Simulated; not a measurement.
## AlBO3: the change of pressure and energy change with amplitude

All results are calculated. A normal mode of the cell frozen into a crystal at growing amplitude, by plane-wave density functional theory with PAW datasets, free energies less that of the undisturbed cell, pressure positive in compression; scalar-relativistic.

The cell before atoms are moved (space group R-3c, No. 167):
```
CELL_PARAMETERS angstrom
2.25260 1.30050 4.64000
-2.25260 1.30050 4.64000
0.00000 -2.60100 4.64000
ATOMIC_POSITIONS crystal
Al 0.50000 0.50000 0.50000
Al 0.00000 0.00000 0.00000
B 0.75000 0.75000 0.75000
B 0.25000 0.25000 0.25000
O 0.44230 0.05770 0.75000
O 0.75000 0.44230 0.05770
O 0.05770 0.75000 0.44230
O 0.55770 0.94230 0.25000
O 0.25000 0.55770 0.94230
O 0.94230 0.25000 0.55770
```

Settings of every row: functional PBE; dispersion none; spin none; wave cutoff 420 eV; k mesh 6x6x6; occupations gaussian; smearing width 0.05 eV; k shift 0x0x0; start relaxed.

Atom:
```csv
element,mode x (displacement for amplitude 1),mode y (displacement for amplitude 1),mode z (displacement for amplitude 1)
Al,0,0,0
Al,0,0,0
B,-0.7071,-0.7071,0
B,0.7071,0.7071,0
O,0.2632,0.033,0.0127
O,-0.0092,0.106,-0.0174
O,0.1902,0.3054,0.0047
O,-0.2632,-0.033,-0.0127
O,0.0092,-0.106,0.0174
O,-0.1902,-0.3054,-0.0047
```

```csv
row,amplitude (Å of the largest displacement),pressure (GPa),energy change (meV a cell),force along mode (eV/Å)
1,-0.12,6.395,1366.4,25.38
2,-0.09,3.483,727.7,17.43
3,-0.06,1.509,307.8,10.74
4,-0.03,0.38,73.6,5.01
5,0,0.018,0,0
6,0.03,?,?,?
7,0.06,1.354,265.4,-8.6
8,0.09,2.954,582,-12.48
9,0.105,3.97,783.4,-14.37
10,0.12,5.123,1012.9,-16.23
```

Question: what pressure and energy change should row 6 give?

Worked fit of pressure. Take t = amplitude, in Å of the largest displacement. The shown rows have t = -0.12, -0.09, -0.06, -0.03, 0, 0.06, 0.09, 0.105, 0.12. Least squares give pressure = −0.0308 − 3.9925 × t + 401.75 × t² GPa; a straight line predicts inner rows, each left out in turn, worse (root mean square 1.9 against 0.14 GPa). The rows lie off it by 0.162, -0.100, -0.146, -0.071, 0.049, 0.178, 0.090, -0.009, -0.152 (root mean square 0.12 GPa), a smooth pattern that one more power would take up: the form is only approximate. The withheld row has t = 0.03, so the fit gives −0.0308 − 3.9925 × (0.03) + 401.75 × (0.03)² = 0.211 GPa.

The calculation gave 0.36 GPa. The fit lies 0.149 GPa (41 % of the value, 2.3 % of the column's range) below it; its largest miss of a shown row is 0.178 GPa.

Worked fit of energy change. Take t = amplitude, in Å of the largest displacement. The shown rows have t = -0.12, -0.09, -0.06, -0.03, 0, 0.06, 0.09, 0.105, 0.12. Least squares give energy change = −17.12 − 1110.15 × t + 83532.9 × t² meV a cell; a straight line predicts inner rows, each left out in turn, worse (root mean square 400 against 39 meV a cell). The rows lie off it by 47.4, -31.7, -42.4, -17.8, 17.1, 48.4, 22.4, -3.9, -39.6 (root mean square 33 meV a cell), a smooth pattern that one more power would take up: the form is only approximate. The withheld row has t = 0.03, so the fit gives −17.12 − 1110.15 × (0.03) + 83532.9 × (0.03)² = 24.8 meV a cell.

The calculation gave 68.4 meV a cell. The fit lies 43.6 meV a cell (64 % of the value, 3.2 % of the column's range) below it; its largest miss of a shown row is 48.4 meV a cell.

The other values of row 6: force along mode -4.48 eV/Å.
